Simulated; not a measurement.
SrAs2Pd2:

```
CELL_PARAMETERS angstrom
-2.19903 2.19903 5.15455
2.19903 -2.19903 5.15455
2.19903 2.19903 -5.15455
ATOMIC_POSITIONS crystal
Pd 0.25000 0.75000 0.50000
Pd 0.75000 0.25000 0.50000
Sr 0.00000 0.00000 0.00000
As 0.37621 0.37621 0.00000
As 0.62379 0.62379 0.00000
```

The cell is a database's computed one.

* Program: an electronic-structure code
* Task: relaxation of cell and atoms
* Functional: PBEsol
* Dispersion: D4
* Potentials or basis: built-in PAW
* Cutoff: 420 eV (not typed: the program's choice for these potentials)
* k mesh: 9 × 9 × 9
* Occupations: fermi-dirac, width 0.05 eV
* Spin: no spin polarisation

At the start: volume 19.94 Å³/atom.

**Question.** Where does the relaxation end?

**Answer.** It ends after 5 steps and the volume is 19.00 Å³/atom (-4.7 %); space group I4/mmm (No. 139, to 0.05 Å).

The path:
| step | energy change (eV) | largest force (eV/Å) | volume (Å³) |
| --- | --- | --- | --- |
| 1 | 0.0000 | 0.2156 | 99.70 |
| 2 | -0.0644 | 0.1422 | 93.80 |
| 3 | -0.0701 | 0.0143 | 95.12 |
| 4 | -0.0702 | 0.0093 | 94.99 |
| 5 | -0.0694 | 0.0094 | 94.99 |

Final structure:
```xyz
5
Lattice="-2.1615 2.1615 5.0828 2.1615 -2.1615 5.0828 2.1615 2.1615 -5.0828" Properties=species:S:1:pos:R:3 pbc="T T T"
Pd    2.1615    0.0000    2.5414
Pd    0.0000    2.1615    2.5414
Sr    0.0000    0.0000    0.0000
As    0.0000    0.0000    3.8294
As    0.0000    0.0000    6.3363
```

Caveat: the plane-wave basis is chosen anew once the cell has moved, so the energies of steps on either side of that aren't comparable; the PAW data sets come from PBE, with cores solved anew for the run's functional, which leaves a small shift of forces and pressure.

The PBEsol+D4 cell relaxation behind this (5 atoms in its input) took 13 s of wall time on 2 threads of AMD EPYC 9R45 (Zen 5), with a peak memory of 0.67 GiB. Command: `dft run input.yaml --threads 2 --pin off --max-ram 5632MiB --backend cpu --events-out ev --progress --plain --runs-dir out`. The host was shared, so the time is rough. The program was a development build.
